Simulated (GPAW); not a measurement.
Runs of GPAW 26.7.0 on NbW. Symmetry: Cmmm, No. 65, orthorhombic system. Conventional cell: a = 3.235 Å, b = 4.547 Å, c = 4.598 Å, α = 90.00°, β = 90.00°, γ = 90.00°. Around W (site symmetry mmm) lie 4 W at 2.79 Å and 4 Nb at 2.81 Å. Around Nb (site symmetry mmm) lie 4 Nb at 2.79 Å and 4 W at 2.81 Å. The cell comes from a database or a generator and needn't be the stable form of this composition.

| task | level | potentials or basis | cell | k mesh | gap on the mesh (eV) | pressure (GPa) | V0 of scaled cells (Å³/atom) | B0 (GPa) |
| --- | --- | --- | --- | --- | --- | --- | --- | --- |
| equation of state | LDA | the program's PAW data sets (release 1.2.1) made for this functional, pw | as given | 8 × 8 × 5 | - | - | 16.08 | (a) |
| equation of state | PBE | GPAW PAW data sets (gpaw-data 1.2.1), pw | as given | 10 × 10 × 6 | - | - | 16.90 | (b) |
| equation of state | PBEsol | PAW data sets generated in the run's folder for this functional, pw | as given | 8 × 8 × 5 | - | - | 16.43 | 250 |
| single point | PBE | GPAW PAW data sets (gpaw-data 1.2.1), pw | as given | 10 × 10 × 6 | none | -0.2 | - | - |
| single point | PBE | GPAW PAW data sets (gpaw-data 1.2.1), pw | atoms moved at random, drawn with an rms of 0.05 Å | 10 × 10 × 6 | none | -0.1 | - | - |

Alike in all rows: no spin polarisation; cutoff (eV) 600; smearing fermi-dirac 0.05 eV.

Estimate the missing entries.

(a) 260; (b) 233.

Caveats: the cell was scaled at fixed shape and fractional positions, which overstates the stiffness of a crystal with free parameters, most of all of layers and chains (some runs).

A k mesh can miss the band edges, and the runs leave out spin-orbit coupling on Nb, W.

A gap of «none» marks a metal or a gap under the smearing width.

Wall-clock times with 2 atoms in the input: LDA equation of state, 3.7 min; PBE single point (2 runs), 2.4 to 5.2 min each; PBEsol equation of state, 3.8 min; PBE equation of state, 15 min. They ran on one thread of Intel Xeon at 2.5 GHz (Skylake/Cascade Lake) or Intel Xeon at 2.7 GHz. This isn't a like-for-like benchmark. The hosts were shared with other jobs.
